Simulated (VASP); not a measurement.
A run of VASP 6.6.1 is set up as follows.

The input POSCAR:

```
HgS
1.0
    0.0000000000      2.9258500000      2.9258500000
    2.9258500000      0.0000000000      2.9258500000
    2.9258500000      2.9258500000      0.0000000000
Hg S
1 1
Direct
    0.0000000000      0.0000000000      0.0000000000
    0.7500000000      0.7500000000      0.7500000000
```

Contents of INCAR.step1:

```
SYSTEM = HgS
PREC = Accurate
ENCUT = 580
EDIFF = 1E-8
ISMEAR = 0
SIGMA = 0.1
LREAL = .FALSE.
LASPH = .TRUE.
NELM = 80
ALGO = Fast
ISIF = 3
LWAVE = .FALSE.
LCHARG = .FALSE.
GGA = PE
IVDW = 12
IBRION = 2
NSW = 40
EDIFFG = -0.002
```

The input INCAR.step2:

```
SYSTEM = HgS
PREC = Accurate
ENCUT = 580
EDIFF = 1E-8
ISMEAR = 0
SIGMA = 0.1
LREAL = .FALSE.
LASPH = .TRUE.
NELM = 80
ALGO = Fast
ISIF = 2
LWAVE = .FALSE.
LCHARG = .FALSE.
GGA = PE
IVDW = 12
IBRION = 6
NFREE = 2
POTIM = 0.015
NSW = 1
```

KPOINTS

```
Automatic mesh
0
G
  6 6 6
  0 0 0
```

Potentials or basis: VASP PAW PBE potentials, release 64 (Hg, S).

Command:

```console
$ cat potpaw_PBE.64/Hg/POTCAR potpaw_PBE.64/S/POTCAR > POTCAR
$ cp INCAR.step1 INCAR
$ mpirun -np 1 vasp_std > vasp.out
$ cp CONTCAR POSCAR
$ cp INCAR.step2 INCAR
$ mpirun -np 1 vasp_std > vasp.out
```

Question: Predict the highest phonon frequency at Γ, LO-TO splitting left out.

Answer: 167 cm⁻¹.

Question: Predict the dispersion energy per atom.

Answer: -0.307 eV.

Question: What does it give for the relaxed cell?

Answer: a = 4.190 Å, b = 4.190 Å, c = 4.190 Å, α = 60.00°, β = 60.00°, γ = 60.00°.

Step by step:
| step | energy change (eV) | largest force (eV/Å) | pressure (GPa) | volume (Å³) |
| --- | --- | --- | --- | --- |
| 1 | 0.0000 | 0.0000 | 2.35 | 50.09 |
| 2 | -0.0116 | 0.0000 | -0.82 | 52.81 |
| 3 | -0.0136 | 0.0000 | 0.01 | 52.02 |

The run has no spin-orbit coupling, so splittings on Hg are missing.

Cost: the PBE+D3(BJ) phonon run behind this took 78 s on one MPI rank of Intel Xeon 6975P-C (Granite Rapids). The host was shared with other jobs.
